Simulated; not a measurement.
# Bands of Pb

```
CELL_PARAMETERS angstrom
0.00000 2.49475 2.49475
2.49475 0.00000 2.49475
2.49475 2.49475 0.00000
ATOMIC_POSITIONS crystal
Pb 0.00000 0.00000 0.00000
```

Conventional cell: a = 4.990 Å, b = 4.990 Å, c = 4.990 Å, α = 90.00°, β = 90.00°, γ = 90.00°. Pb (atom 1) has 12 Pb at 3.53 Å as nearest neighbours.

The cell is the one relaxed in the Materials Project (mp-20483), not relaxed further here; entries there can be hypothetical.

No spin–orbit coupling, which matters for the heavy atoms here.

Method: DFT, r2SCAN, all-electron LAPW, scalar-relativistic.

Settings: a Γ-centred 13×13×13 k mesh, Fermi–Dirac smearing of 0.05 eV, basis error target 1 meV/atom, no spin polarisation.

Points in fractions of the reciprocal vectors of this cell: Γ (0, 0, 0), X (0.5, 0, 0.5), U (0.625, 0.25, 0.625), K (0.375, 0.375, 0.75), L (0.5, 0.5, 0.5), W (0.5, 0.25, 0.75). The path joins them by straight lines in the order Γ–X–U–K–Γ–L–W–X; legs that retrace an earlier one aren't tabulated. Energies are in eV from the Fermi level.

(1) Is there a gap?

(2) List the levels between -5 and 5 eV at the symmetry points.

Results:

(1) none: bands cross the Fermi level, a metal.

(2) 
Γ: none in this range
X: -3.46, 2.00 (×2)
U: -2.44, -1.29, 2.95
K: -2.44, -1.29, 2.95
L: -4.35
W: -1.51 (×2), 0.30

Timing: the run behind this took 12 s of wall time on one thread of Arm Neoverse V1, with a peak memory of 0.32 GiB. The command was `dft run input.yaml --threads 1 --pin off --max-ram 2048MiB --backend cpu --events-out ev --progress --plain --runs-dir out`. The host was shared, so the time is rough. The program was a development build.
